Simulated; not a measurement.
# NbAs: checking dH/dP = V

Theory: DFT PBEsol, scalar-relativistic, plane waves, PAW. Settings: 420 eV cutoff, 18×18×18 k-mesh, Gaussian smearing of 0.10 eV, no spin polarisation.

Reference structure (relaxed):

```
CELL_PARAMETERS angstrom
-1.71965 1.71965 5.79654
1.71965 -1.71965 5.79654
1.71965 1.71965 -5.79654
ATOMIC_POSITIONS crystal
Nb 0.74874 0.74874 0.00000
Nb 0.49874 0.99874 0.50000
As 0.16726 0.16726 0.00000
As 0.91726 0.41726 0.50000
```

Cell and atoms were relaxed at each target pressure within the start's symmetry (I4_1md), at zero temperature; other phases can be more stable under pressure. H = E + PV with P the target; E is the free energy at the smearing used, whose derivative the pressure is, per atom and counted from zero pressure.

```
P (GPa) V (Å³/atom) E − E0 (meV) H − H0 (meV)
      0       17.142           0.0           0.0
      2       16.951           1.2         212.8
      5       16.686           6.9         527.7
     10       16.288          25.4        1042.0
     20       15.613          87.8        2036.7
     40       14.575         278.5        3917.3
```

Question: Thermodynamics gives dH/dP = V along a relaxed path. Integrate V over P by the trapezoid rule and compare with the computed enthalpies.

Answer: With 1 eV/Å³ = 160.22 GPa, each step adds the mean volume times ΔP / 160.22:
| P (GPa) | ∫V dP (meV) | H − H0 (meV) | difference (meV) |
| --- | --- | --- | --- |
| 2 | 212.8 | 212.8 | 0.0 |
| 5 | 527.7 | 527.7 | 0.0 |
| 10 | 1042.2 | 1042.0 | 0.2 |
| 20 | 2037.8 | 2036.7 | 1.0 |
| 40 | 3921.9 | 3917.3 | 4.6 |

V(P) curves upward, so the trapezoid rule runs high; integrating a smooth curve through the same points (P as a polynomial of degree 4 in ln V) puts that excess at about 4.3 meV at 40 GPa, against the 4.6 meV found.

Question: At 40 GPa, how much of the enthalpy change is stored energy and how much is the PV term?

Answer: E rises by 279 meV/atom and PV is 40 × 14.575 / 160.22 = 3639 meV/atom, so PV makes 93 % of ΔH. So between rival structures at high pressure a small difference in volume can outweigh the difference in energy: 1 % of this volume is worth 36.4 meV/atom at this pressure.

Question: What bulk modulus do the lowest pressures give?

Answer: From the pressures that the runs reached, -2.07 GPa (17.351 Å³) and 1.99 GPa (16.951 Å³), B = −ΔP/Δln V = 4.06 / 0.0233 = 174 GPa, a mean over that range.

Cost: 6 of the runs behind this (inputs of 4 atoms) took 3.1 to 3.5 min of wall time each (median 3.3 min), on one thread of Intel Xeon 6975P-C (Granite Rapids). Launch command: `dft run input.yaml --threads 1 --pin off --max-ram 2560MiB --backend cpu --events-out ev --progress --plain --runs-dir out`. The hosts were shared, and the program was a development build.
